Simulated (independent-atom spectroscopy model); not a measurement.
## CaSiSnO₅: electron backscattering and penetration

Material: CaSiSnO₅, density 4.55 g/cm³ (from a cell in the Crystallography Open Database). Monte Carlo simulation with 6000 electron tracks, free-atom Dirac elastic cross sections and the Joy-Luo stopping power; no straggling, secondaries or channelling.

Beam tilt 0° from the normal.

```
beam (keV)  backscatter coefficient  mean exit energy / beam energy  depth holding 99 % of tracks (nm)  median deposition depth (nm)  radius holding 90 % of exits (nm)
         5                     0.24                            0.67                                200                            68                                110
        30                     0.27                            0.68                               3900                          1300                               2200
        50                     0.26                            0.66                               9200                          3000                               5500
```

Run: 2.2 s of CPU time on 1 thread of Intel(R) Xeon(R) Processor @ 2.60GHz (shared host), peak memory 0.87 GiB.
